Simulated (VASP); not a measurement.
Crystal: NbRh.

```
Rh Nb
1.0
     2.84200    0.00000    0.00000
     0.00000    2.84200    0.00000
     0.00000    0.00000    3.80900
Rh Nb
1 1
Direct
  0.50000 0.50000 0.50000
  0.00000 0.00000 0.00000
```

* Program: VASP 6.6.1
* Task: relaxation of cell and atoms
* Functional: optB86b-vdW
* Potentials or basis: VASP PAW PBE potentials, release 64 (Rh_pv, Nb_sv)
* Cutoff: 600 eV
* k mesh: 9 × 9 × 7
* Occupations: fermi-dirac, width 0.05 eV
* Spin: no spin polarisation

At the start: pressure 2.7 GPa; volume 15.38 Å³/atom.

Q: How do energy, volume and symmetry change on relaxing?

A: Over 8 steps the energy falls by 3.2 meV/atom and the volume is 15.54 Å³/atom (+1.0 %); space group P4/mmm (No. 123, to 0.05 Å).

Step by step:
```csv
step,energy change (eV),largest force (eV/Å),pressure (GPa),volume (Å³)
1,0.0000,0.0000,2.70,30.77
2,0.0100,0.0000,-5.90,31.93
3,-0.0048,0.0000,-0.99,31.18
4,-0.0048,0.0000,-0.38,31.14
5,-0.0048,0.0000,-0.44,31.16
6,-0.0048,0.0000,-0.56,31.17
7,-0.0063,0.0000,0.08,31.06
8,-0.0063,0.0000,0.06,31.07
```

Final structure:
```
Rh Nb
1.0
     2.83656    0.00000    0.00000
     0.00000    2.83656    0.00000
     0.00000    0.00000    3.86152
Rh Nb
1 1
Direct
  0.50000 0.50000 0.50000
  0.00000 0.00000 0.00000
```

Caveat: the PAW data sets were made with another functional, which shifts forces and pressure a little.

Cost: the optB86b-vdW cell relaxation behind this (2 atoms in its input) took 3.3 min on one MPI rank of Intel Xeon 6975P-C (Granite Rapids). Command: `mpirun -np 1 vasp_std > vasp.out`. The host was shared with other jobs.
